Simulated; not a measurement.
# BaTiO3 (P1): single point with PBE

Aim: the single point of BaTiO3 with PBE.

All numbers are computed with an electronic-structure code; they aren't measurements. Logs are shortened: lines on timing, memory, paths and dates and some standing lists are left out, and cuts for length are marked.

### Step 1. The crystal as given

The typed cell holds 10 atoms: a = 5.655 Å, b = 5.655 Å, c = 5.670 Å, α = 60.09°, β = 60.09°, γ = 60.00°.

### Step 2. Single point, PBE

Contents of input.yaml:

```yaml
crystal:
  lattice:
    - [2.82766816, -4.89766492, 0.0]
    - [5.65533632, 0.0, 0.0]
    - [2.82766816, -1.63255497, 4.63546322]
  atoms:
    - { symbol: Ba, position: [0.91779247, 0.96775091, 0.97383736] }
    - { symbol: Ba, position: [0.57742951, 0.65455723, 0.34893146] }
    - { symbol: Ti, position: [0.85544443, 0.70465259, 0.78240916] }
    - { symbol: Ti, position: [0.2254501, 0.19420324, 0.34593407] }
    - { symbol: O, position: [0.10783783, 0.46592468, 0.94251724] }
    - { symbol: O, position: [0.52682404, 0.06235204, 0.36075773] }
    - { symbol: O, position: [0.62664548, 0.39895374, 0.01956568] }
    - { symbol: O, position: [0.86136909, 0.0487807, 0.56098022] }
    - { symbol: O, position: [0.50457995, 0.98889507, 0.05291614] }
    - { symbol: O, position: [0.8179271, 0.5352298, 0.54825093] }
hamiltonian:
  xc: pbe
  pseudopotentials: { kind: paw }
kpoints:
  mp_grid: { grid: [4, 4, 4] }
scf:
  occupations: { method: fermi_dirac, width: 0.05 }
output:
  forces: true
  stress: true
  eigenvalues: true
```

Potentials or basis: built-in PAW.

Command:

```bash
> dft run input.yaml --threads 4 --pin off --max-ram 11264MiB --backend cpu --events-out ev --progress --plain --runs-dir out
```

The log of the run:

```text
Warning: RAYON_NUM_THREADS=4 ignored (pool sized by the plan → 4); use --threads N
Engine: dft, x86_64-unknown-linux-gnu
Pseudopotentials: kind: paw
Pseudopotential: Ba, paw, valence charge 10, recommended cutoff 420 eV (normal), Ba.paw
Pseudopotential: Ti, paw, valence charge 12, recommended cutoff 420 eV (normal), Ti.paw
Pseudopotential: O, paw, valence charge 6, recommended cutoff 420 eV (normal), O.paw
Functional definition: PBE
  parameter kappa = 0.804
  parameter beta = 0.06672455060314922
  exchange = pbe_x(kappa = kappa, mu = beta*pi^2/3)
  correlation = pbe_c(beta = beta)
Crystal: 10 atoms, lattice volume = 128.393 Å³
Basis set: ecut = 420 eV, 2499 PW (Γ), exchange–correlation on 80×80×80 points (8 copies of the dense FFT grid, shifted against one another)
Bands: 50, of which v1, the nominal top of the filled ones, is band 40 counted from 1 (39 counted from 0)
Symmetry: 1 space group operations
Space group: P1 (ITA 1), of the structure as read, at distance tolerance 5.0e-5 Å
k-points: 36 of 64 (time reversal used)
Non-local potential: Ba, projectors of the file, l = 0: 3, l = 1: 2, l = 2: 2, l = 3: 2
Non-local potential: Ti, projectors of the file, l = 0: 3, l = 1: 2, l = 2: 3, l = 3: 1
Non-local potential: O, projectors of the file, l = 0: 2, l = 1: 2, l = 2: 1
PAW form: soft (Blöchl's): semilocal exchange-correlation on the pseudo side does not see the compensation charge
PAW one-centre angular grid: Ba, 194 points (default); XC on 64 Gauss nodes
PAW one-centre angular grid: Ti, 590 points (default); XC on 64 Gauss nodes
PAW one-centre angular grid: O, 110 points (default); XC on 64 Gauss nodes
Initial density: superposition of atomic densities (neutral atoms: chi_scale 0, normalization atom), corrected by the library's trained network
Initial wavefunctions: pseudopotential atomic-orbital guess
Functional: x = pbe(κ = 0.804, μ = 0.2195149727645171), c = pbe(β = 0.06672455060314922)
SCF iter   1: F=—  HF=-20294.376724 eV  |F-HF|=—  |Δ(HF+E_count)|=         —  Δρ=2.38e-2  dr2=6.77e-1  ethr=1.77e-3  ⟨swp⟩=7.2  Hψ=8985  notcnv=0  defer=21
preconditioner: auto → Resta (q_TF=auto, 2.521 Å⁻¹)  ε∞=6.1  [insulator: Δε(μ)=0.654 eV  Ē_g=11.433 eV  σ=0.050 eV  W_gap=1.00  n_scr=26 (ndim 8)  ℏωp=25.8 eV  f_vac=0.044  D(μ)=0.01/eV (n_scr^D=0)  ε∞_Penn≈6.1]
SCF iter   2: F=—  HF=-20294.325154 eV  |F-HF|=—  |Δ(HF+E_count)|=   5.16e-2  Δρ=2.17e-2  dr2=6.79e-1  ethr=8.46e-4  ⟨swp⟩=2.8  Hψ=2961  notcnv=0  defer=36
SCF iter   3: F=—  HF=-20294.285610 eV  |F-HF|=—  |Δ(HF+E_count)|=   3.95e-2  Δρ=1.11e-2  dr2=1.69e-1  ethr=8.46e-4  ⟨swp⟩=2.0  Hψ=2238  notcnv=0  defer=36
SCF iter   4: F=—  HF=-20294.271305 eV  |F-HF|=—  |Δ(HF+E_count)|=   1.43e-2  Δρ=4.55e-3  dr2=2.49e-2  ethr=2.11e-4  ⟨swp⟩=2.0  Hψ=2369  notcnv=0  defer=57
automatic band count: iteration 4 solves 49 bands in place of 50: the levels show a gap, and the empty bands left out lie too high to hold charge; the band table lists the bands solved (type scf.n_extra_bands for more)
SCF iter   5: F=—  HF=-20294.269294 eV  |F-HF|=—  |Δ(HF+E_count)|=   2.01e-3  Δρ=1.40e-3  dr2=2.59e-3  ethr=3.12e-5  ⟨swp⟩=2.1  Hψ=3341  notcnv=0  defer=21
automatic band count: iteration 5 solves 48 bands in place of 49: the levels show a gap, and the empty bands left out lie too high to hold charge; the band table lists the bands solved (type scf.n_extra_bands for more)
SCF iter   6: F=—  HF=-20294.269386 eV  |F-HF|=—  |Δ(HF+E_count)|=   9.20e-5  Δρ=7.61e-4  dr2=8.24e-4  ethr=3.24e-6  ⟨swp⟩=2.0  Hψ=2370  notcnv=0  defer=21
SCF iter   7: F=—  HF=-20294.269520 eV  |F-HF|=—  |Δ(HF+E_count)|=   1.34e-4  Δρ=4.06e-4  dr2=2.95e-4  ethr=1.03e-6  ⟨swp⟩=2.0  Hψ=2335  notcnv=0  defer=21
SCF iter   8: F=—  HF=-20294.269522 eV  |F-HF|=—  |Δ(HF+E_count)|=   2.56e-6  Δρ=1.79e-4  dr2=4.85e-5  ethr=3.69e-7  ⟨swp⟩=2.3  Hψ=2825  notcnv=0  defer=21
SCF iter   9: F=—  HF=-20294.269526 eV  |F-HF|=—  |Δ(HF+E_count)|=   3.67e-6  Δρ=6.96e-5  dr2=6.95e-6  ethr=6.07e-8  ⟨swp⟩=2.0  Hψ=2751  notcnv=0  defer=21
SCF iter  10: F=—  HF=-20294.269528 eV  |F-HF|=—  |Δ(HF+E_count)|=   1.87e-6  Δρ=3.33e-5  dr2=1.48e-6  ethr=8.68e-9  ⟨swp⟩=2.0  Hψ=2434  notcnv=0  defer=21
SCF iter  11: F=—  HF=-20294.269528 eV  |F-HF|=—  |Δ(HF+E_count)|=   4.48e-7  Δρ=2.25e-5  dr2=6.22e-7  ethr=1.85e-9  ⟨swp⟩=2.0  Hψ=2652  notcnv=0  defer=21
SCF iter  12: F=-20294.269529 eV  HF=-20294.269529 eV  |F-HF|=2.81e-8  |Δ(HF+E_count)|=   9.84e-8  Δρ=6.03e-6  dr2=4.92e-8  ethr=1.25e-10  ⟨swp⟩=7.1  Hψ=7471  notcnv=0
SCF 1 converged in 12 iterations: F = -20294.269529 eV  dr2 = 4.92e-8
SCF converged after 12 iterations
Free energy (F): -20294.269529 eV
Harris-Foulkes:  -20294.269529 eV  (|F-HF|=2.81e-8)
Internal energy: -20294.266884 eV  (E = F + TS)
E sigma→0 (E₀):  -20294.268206 eV
Entropy (-TS):   -0.002644 eV (-0.264 meV/atom)
Fermi energy:    12.091254 eV
--- Per-component energies (eV) ---
  E_band       = -303.667371
  E_kinetic    = 2009.406620
  E_local      = -5218.194181  (includes V_loc(G=0)·N_el)
  E_nonlocal   = 429.888364
  E_hartree    = 2110.003483
  E_xc         = -994.606873
  E_vxc        = -1108.457480  (∫ρ·V_xc dr)
  E_paw        = -13503.963790  (= ΣΔE_a)
  E_vpaw       = -636.333720  (= ΣTr[D̂ρ^β])
  E_aug_tail   = 0.015089  (compensation charges beyond the density's cutoff)
  E_ewald      = -5126.815596
  E_smearing   = -0.002644  (= −TS)
  E_closure    = 0.000000  (closes the sum)
  Σ components = -20294.269529   (vs F -20294.269529, Δ=0.00e0)
--- Forces (eV/Å), atoms counted from 1 ---
  atom   1  Ba     9.75325023    -9.63349319    -1.00109059
  atom   2  Ba   -17.52349615     3.47141621     9.59965451
  atom   3  Ti    -9.45581565     4.79589823    -1.33201499
  atom   4  Ti     2.16563327    10.90766865    -4.95557538
  atom   5  O     -0.39826937    -2.80418358     0.91073993
  atom   6  O      4.82945279    -7.18943438     8.12226542
  atom   7  O      4.37392953     2.27432104    -0.20542663
  atom   8  O      1.12871033    -1.09982541    -4.59169240
  atom   9  O      0.99969899    10.45356661    -8.93590830
  atom  10  O      4.12687619   -11.17592598     2.38893775
  max |Σ_I F_I| component: 1.11e-4 eV/Å
--- Stress (GPa, compression-positive) ---
       61.968814      -2.595131      -6.966470
       -2.595136      67.896093     -21.230138
       -6.966468     -21.230141      64.369777
  P = ⅓ Tr σ = 64.7449 GPa (647.449 kbar)
--- Band table (eV; the first three rows and the last of 36) ---
  k-point 0: bands = ["-46.0632", "-45.6190", "-23.2808", "-22.3831", "-22.3359", "-22.2485", "-22.1787", "-21.9683", "-16.2742", "-14.0837", "-9.3756", "-7.6515", "-6.9576", "-6.4347", "-6.2869", "-5.1898", "-1.9500", "-0.4446", "-0.1785", "0.2355", "1.5330", "2.0448", "4.3499", "5.8441", "6.1147", "6.5354", "6.9974", "7.0649", "7.3592", "7.6777", "7.7573", "7.9894", "8.2184", "8.4845", "8.9109", "9.3342", "9.7856", "10.6427", "11.3803", "11.8285", "12.3755", "12.8894", "13.2450", "13.5977", "14.2101", "14.2523", "14.7460", "15.2973"]
  k-point 1: bands = ["-46.0632", "-45.6190", "-23.2816", "-22.3846", "-22.3301", "-22.2558", "-22.1798", "-21.9687", "-16.2175", "-14.1504", "-9.3750", "-7.7704", "-6.8074", "-6.4914", "-6.3775", "-5.0441", "-1.8371", "-0.4857", "-0.1965", "0.4387", "1.6245", "1.9219", "4.4414", "5.6560", "5.8699", "6.3555", "6.7242", "7.1028", "7.2753", "7.3713", "7.9047", "8.2069", "8.3345", "8.5637", "8.8586", "9.2745", "10.0668", "10.4901", "11.2381", "11.6620", "12.4593", "13.0207", "13.2385", "13.6449", "14.1712", "14.4112", "14.6310", "15.1818"]
  k-point 2: bands = ["-46.0632", "-45.6190", "-23.2825", "-22.3860", "-22.3234", "-22.2636", "-22.1811", "-21.9690", "-16.1574", "-14.2200", "-9.3747", "-7.8621", "-6.6863", "-6.5530", "-6.4416", "-4.9153", "-1.7242", "-0.4986", "-0.2140", "0.6506", "1.5942", "1.8961", "4.4938", "5.4547", "5.6946", "6.4879", "6.5552", "6.7155", "7.1178", "7.3709", "7.8598", "8.2811", "8.3713", "8.6743", "8.8441", "9.3992", "10.1629", "10.3658", "11.1198", "11.5929", "12.6275", "13.0383", "13.3177", "13.5367", "14.1738", "14.5830", "14.8144", "14.9853"]
  k-point 35: bands = ["-46.0632", "-45.6190", "-23.2810", "-22.3809", "-22.3361", "-22.2516", "-22.1870", "-21.9689", "-16.2030", "-14.1218", "-9.4207", "-7.9212", "-6.9335", "-6.5128", "-6.2345", "-4.8795", "-1.8864", "-0.2920", "-0.0740", "0.3253", "1.5140", "2.2759", "4.5934", "5.2472", "6.0097", "6.3017", "6.6833", "6.9982", "7.2191", "7.5366", "7.8309", "7.8857", "8.3285", "8.4623", "8.6743", "9.3765", "9.5669", "10.6601", "11.3793", "11.8002", "12.3265", "12.9323", "13.1695", "13.5577", "14.3164", "14.3830", "14.8308", "15.2789"]
```

It took 2.2 s on 4 threads of AMD EPYC 9R45 (Zen 5), shared host; peak memory 0.6 GiB.

What came out:

| Item | Value |
| --- | --- |
| Free energy | -20294.2695 eV |
| Pressure | 64.7 GPa |
| Largest force | 20.280 eV/Å |
| Band gap on the k mesh | 0.37 eV, indirect (least direct gap 0.44 eV) |

Forces on the atoms (eV/Å):
```
Ba    9.753  -9.633  -1.001
Ba  -17.523   3.471   9.600
Ti   -9.456   4.796  -1.332
Ti    2.166  10.908  -4.956
O    -0.398  -2.804   0.911
O     4.829  -7.189   8.122
O     4.374   2.274  -0.205
O     1.129  -1.100  -4.592
O     1.000  10.454  -8.936
O     4.127 -11.176   2.389
```

Stress tensor (GPa, compression positive):
```
 61.97  -2.60  -6.97
 -2.60  67.90 -21.23
 -6.97 -21.23  64.37
```

Caveat: the pressure on the cell as given is tens of GPa; the pressure holds a Pulay correction of +0.5 GPa for the finite cutoff; spin-orbit coupling is left out, which moves the levels of the heavy elements; forces of over 1 eV/Å show positions far from the minimum, so gaps and moduli don't describe the material at rest. A k mesh can miss the band edges.
